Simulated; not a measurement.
**CoCl$_{2}$, one cell by several methods**

```
Co Cl
1.0
     1.77200    1.02306    5.81000
    -1.77200    1.02306    5.81000
     0.00000   -2.04613    5.81000
Co Cl
1 2
Cartesian
  0.0000 0.0000 0.0000
  0.0000 0.0000 4.3575
  0.0000 0.0000 13.0725
```

Atom numbers follow the list: Co1, Cl2, Cl3.

The cell comes from COD entry 9009126, which wasn't checked; take it as a given geometry. Its inner coordinates are ideal values, not refined ones.

Semilocal functionals without U often leave such compounds metallic or with too small a gap, and the real magnetic order may differ.

The magnetic state is the one reached from the start moments; no search over orders was made, so it needn't be the ground state.

All numbers are computed: DFT, PBE, PAW with the program's default frozen-core files, scalar-relativistic; DFT, PBE, all-electron PAW with datasets made for the crystal, scalar-relativistic; DFT, PBE, all-electron LAPW, scalar-relativistic.

For PAW: a Γ-centred 11×11×11 k mesh, Fermi–Dirac smearing of 0.08 eV, cutoff 420 eV, spin-polarised from start moments Co1 2 μB. The crystal-made all-electron datasets (AE datasets) take a cutoff of 260 eV at this cell. LAPW targets a basis error of 0.5 meV/atom. The runs share mesh, smearing and spin set-up. Plane-wave (PAW) pressures include the program's estimate of the Pulay term.

Stress and pressure are positive in compression.

Levels count from the top of the valence band.

| quantity | PAW | AE datasets | LAPW |
| --- | --- | --- | --- |
| pressure (GPa) | -3.13 | -3.06 | -3.05 |
| stress xx (GPa) | -2.56 | -2.45 | -2.45 |
| stress zz (GPa) | -4.27 | -4.26 | -4.26 |
| force on Cl2, z (eV/Å) | 0.986 | 0.986 | 0.986 |
| band gap (eV) | 0.317 | 0.405 | 0.405 |
| moment of the cell (μB) | 3.000 | 3.000 | 3.000 |
| highest filled spin-up level at Γ (eV) | -0.568 | -0.540 | -0.540 |
| lowest empty spin-up level at Γ (eV) | 3.645 | 3.686 | 3.686 |
| highest filled spin-up level at H2 (eV) | -0.902 | -0.866 | -0.866 |
| lowest empty spin-up level at H2 (eV) | 5.289 | 5.328 | 5.328 |

PAW's pressure differs from the LAPW value by -0.08 GPa.

Timing: 3 timed runs behind this (inputs of 3 atoms) took 45 s to 2.1 min of wall time each, on one thread (processor not recorded). The program was a development build.
